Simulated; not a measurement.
**ZrO$_{2}$: Te on an O site**

These are results of an electronic-structure code, DFT PBE, scalar-relativistic, plane waves, PAW, not measurements. Settings: 420 eV cutoff, 2×2×2 k-mesh, shifted by half a step, Gaussian smearing of 0.01 eV, no spin polarisation.

Host crystal, relaxed:

```
Zr O
1.0
     3.62100    0.00000    0.00000
     0.00000    3.62100    0.00000
     0.00000    0.00000    5.28244
Zr O
2 4
Direct
  0.00000 0.00000 0.00000
  0.50000 0.50000 0.50000
  0.00000 0.50000 0.30719
  0.00000 0.50000 0.80719
  0.50000 0.00000 0.69281
  0.50000 0.00000 0.19281
```

Supercell of 48 atoms, rows in host cell vectors: 0 -2 1; -2 0 -1; 2 0 -1. Atoms relax at the host's cell, keeping the symmetry that the supercell leaves at the site. The cell is small, so energies carry finite-size errors of tenths of an eV. The host's Kohn–Sham gap is 4.03 eV. Atoms are taken from and returned to the elements' standard states.

Spin-orbit coupling is left out, which matters for the bands and energies of heavy elements.

Defect: Te on an O site set at (0.000, 0.500, 0.307) of the host cell. In charge 0 some atom moved by up to 0.6 Å, so the relaxed defect can differ in kind from the start. Before relaxation its nearest neighbours are 2 Zr at 2.08 Å, 2 Zr at 2.43 Å.

```json
{"charge": "0", "E_f at the valence band top (eV)": "9.65", "moment (μB)": "0.00", "largest move (Å)": "0.65", "atoms near the site": "2 Zr at 2.69 Å, 2 Zr at 2.71 Å, 1 O at 2.81 Å, 1 O at 2.92 Å, 4 O at 2.94 Å"}
```

Time and hardware: 5 of the runs behind this (inputs of 2 to 48 atoms) needed 7.9 s to 8 min of wall time each (median 11 s), on 1 to 4 threads of AMD EPYC 7R43 (Zen 3) or Arm Neoverse V1 (where recorded). Among them: PBE single point, 7.9 s on 4 threads; PBE relaxation, 8 min on 4 threads. This isn't a like-for-like benchmark. Some machines were shared, so the times are rough. The program was a development build.
